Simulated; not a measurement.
# BaP2Rh2: relaxation of cell and atoms with revPBE+D3(BJ)

Crystal: BaP2Rh2.

```
Ba Rh P
1.0
    -1.97503    1.97503    6.39543
     1.97503   -1.97503    6.39543
     1.97503    1.97503   -6.39543
Ba Rh P
1 2 2
Direct
  0.00000 0.00000 0.00000
  0.25000 0.75000 0.50000
  0.75000 0.25000 0.50000
  0.34907 0.34907 0.00000
  0.65093 0.65093 0.00000
```

The cell is a database's computed one.

```
Program             : unnamed code
Task                : relaxation of cell and atoms
Functional          : revPBE
Dispersion          : D3(BJ)
Potentials or basis : built-in PAW
Cutoff              : 420 eV (not typed: the program's choice for these potentials)
k mesh              : 9 × 9 × 9
Occupations         : fermi-dirac, width 0.05 eV
Spin                : no spin polarisation
```

```yaml
Relaxed_volume: 18.91 Å³/atom
Relaxed_cell: a = 6.804 Å, b = 6.804 Å, c = 6.804 Å, α = 146.70°, β = 146.70°, γ = 47.81°
Space_group_after_relaxing_to_0.05_Å: I4/mmm (No. 139)
Energy_gained_by_relaxing: 17.3 meV/atom
Ionic_steps: 5
Pressure_after_relaxing: 0.0 GPa
```

Forces on the atoms (eV/Å):
```
Ba   0.000  0.000  0.000
Rh   0.000  0.000  0.000
Rh   0.000  0.000  0.000
P    0.000  0.000 -0.002
P    0.000  0.000  0.002
```

The path:
```csv
step,energy change (eV),largest force (eV/Å),volume (Å³)
1,0.0000,0.3570,99.79
2,-0.0602,0.3360,91.93
3,-0.0875,0.0035,94.85
4,-0.0880,0.0030,94.56
5,-0.0864,0.0025,94.56
```

Final structure:
```xyz
5
Lattice="-1.9495 1.9495 6.2203 1.9495 -1.9495 6.2203 1.9495 1.9495 -6.2203" Properties=species:S:1:pos:R:3 pbc="T T T"
Ba    0.0000    0.0000    0.0000
Rh    1.9495    0.0000    3.1101
Rh    0.0000    1.9495    3.1101
P     0.0000    0.0000    4.4067
P     0.0000    0.0000    8.0339
```

Run time: 11 s on 2 threads of AMD EPYC 9R45 96-Core Processor (Zen 5), with other jobs on the host, peak memory 0.59 GiB.

Caveat: the plane-wave basis is chosen anew once the cell has moved, so the energies of steps on either side of that aren't comparable; the PAW data sets come from PBE, with cores solved anew for the run's functional, which leaves a small shift of forces and pressure. The run has no spin-orbit coupling, so splittings on Ba are missing.
